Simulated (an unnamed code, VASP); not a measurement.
## MgSe: VASP beside the unnamed code

The input INCAR:

```
SYSTEM = MgSe
  PREC = Accurate
  ENCUT = 600
  EDIFF = 1E-6
  ISMEAR = 0
  SIGMA = 0.02
  LREAL = .False.
  LASPH = .True.
  NELM = 100
  ALGO = Normal
  ISIF = 3
  LWAVE = .False.
  LCHARG = .False.
  GGA = PE
  IBRION = 2
  NSW = 100
  EDIFFG = -0.005
```

Contents of KPOINTS:

```
regular mesh
0
Gamma
  8 8 8
  0 0 0
```

The input POSCAR:

```
MgSe
1.0
    0.0000000000      2.7255000000      2.7255000000
    2.7255000000      0.0000000000      2.7255000000
    2.7255000000      2.7255000000      0.0000000000
Mg Se
1 1
Direct
    0.0000000000      0.0000000000      0.0000000000
    0.5000000000      0.5000000000      0.5000000000
```

Input for the unnamed code:

```yaml
crystal:
  lattice:
    - [0.0, 2.7255, 2.7255]
    - [2.7255, 0.0, 2.7255]
    - [2.7255, 2.7255, 0.0]
  atoms:
    - { symbol: Mg, position: [0.0, 0.0, 0.0] }
    - { symbol: Se, position: [0.5, 0.5, 0.5] }
basis:
  ecutwfc: 420
kpoints:
  mp_grid: { grid: [8, 8, 8] }
hamiltonian:
  xc: pbe
scf:
  occupations: { method: gaussian, width: 0.02 }
output:
  forces: true
  stress: true
  eigenvalues: true
  write_density: true
  write_potential: true
  elf: true
  volumetric_format: npy
relax:
  adjacent_minimum: "off"
  f_tol: 0.005
  max_steps: 80
  cell: { stress_tol: 0.05 }
```

Alike in both runs: task relaxation of cell and atoms; functional PBE; k mesh 8 × 8 × 8; occupations gaussian, width 0.02 eV; no spin polarisation.

```csv
,VASP,unnamed code
version,VASP 6.6.1,unnamed code
potentials or method,"VASP PAW PBE potentials, release 64 (Mg, Se)","scalar-relativistic, plane waves, PAW"
plane-wave cutoff (eV),600,420
valence electrons in the cell,8,26
```

```csv
,VASP,unnamed code,unnamed code less VASP
"gap on the k mesh at the Fermi level, each at its own relaxed structure (eV)",1.75,1.77,+0.019
relaxed volume (Å³/atom),20.84,20.90,+0.054
relaxed cell length with the largest relative difference (Å),3.892,3.895,+0.0034
energy change over the relaxation (meV/atom),-3,-4,-0.5
```

The two sets of potentials don't hold the same shells in valence.

A k mesh can miss the band edges. Zero-point motion and thermal expansion aren't in these numbers. PBE gaps usually lie below the measured ones, often by a third to a half.

Run times:

- unnamed code: 3.2 s of wall time on 1 thread of an Intel Xeon 6975P-C (Granite Rapids), started by `dft run input.yaml --threads 1 --pin off --max-ram 2560MiB --backend cpu --events-out ev --progress --plain --runs-dir out`.

Each time is that of a single run on a host shared with other jobs, which can slow it. The unnamed code's time covers its whole relaxation, of 4 steps. The unnamed code was a development build. These times show the scale of the cost.
